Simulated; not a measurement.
## YbSe: from pressures at one cell to lattice constants

```
Yb Se
1.0
     0.00000    2.93350    2.93350
     2.93350    0.00000    2.93350
     2.93350    2.93350    0.00000
Yb Se
1 1
Cartesian
  0.0000 0.0000 0.0000
  2.9335 2.9335 2.9335
```

The cell is COD entry 1010894, as deposited and not checked against the literature; nothing was relaxed. It is an old determination, and later ones may differ.

Where the f shell is localised, expect the real compound to differ from this run without U.

No spin–orbit coupling, which matters for the heavy atoms here.

All-electron LAPW, scalar-relativistic.

Sampling and basis: a Γ-centred 11×11×11 k mesh, Fermi–Dirac smearing of 0.08 eV, basis error target 0.25 meV/atom, no spin polarisation.

With PBE, a Birch–Murnaghan fit over five volumes gives V0 = 25.10 Å³/atom, B0 = 50.7 GPa and B0′ = 4.39. At the listed cell (25.24 Å³/atom) the functionals give these pressures:

```
functional  P (GPa)
       PBE    -0.29
       LDA    -5.80
    PBEsol    -3.58
    r²SCAN    -1.23
```

(1) Taking the stiffness at this cell, B = B0 + B0′P = 49.4 GPa, to hold for all functionals, estimate each one's zero-pressure volume for this shape.

(2) A second PBEsol run at V/V(cell) = 1.04 gives -5.09 GPa. Use both PBEsol points to improve its estimate.

(3) A second r²SCAN run at V/V(cell) = 0.96 gives 1.05 GPa. Use both r²SCAN points to improve its estimate.

Results:

(1) Murnaghan's form from the cell, V0 = V (1 − B0′P/B)^(−1/B0′), gives PBEsol 23.71, r²SCAN 24.65 Å³/atom, against 25.10 for PBE; in length, PBEsol -1.9 %, r²SCAN -0.6 % from PBE. Each functional's own stiffness differs, by 20 to 30 % at times, and the shifts of volume are uncertain by as much. LDA lies too far from zero pressure for this estimate.

(2) The mean modulus over that step is −ΔP/Δln V = 39 GPa. A Murnaghan curve with the same B0′ through both points has B0 = 58 GPa and V0 = 23.48 Å³/atom, which replaces the first estimate of 23.71.

(3) The mean modulus over that step is −ΔP/Δln V = 56 GPa. A Murnaghan curve with the same B0′ through both points has B0 = 56 GPa and V0 = 24.67 Å³/atom, which confirms the first estimate of 24.65.

Run times: 10 timed runs behind this (inputs of 2 atoms) took 18 to 53 s of wall time each (median 33 s), on one thread of Intel Xeon Platinum 8259CL (Skylake/Cascade Lake), where recorded. Launch command of the longest: `dft run input.yaml --threads 1 --pin off --max-ram 3072MiB --backend cpu --events-out ev --progress --plain --runs-dir out`. Some hosts were shared, so the times are rough. The program was a development build.
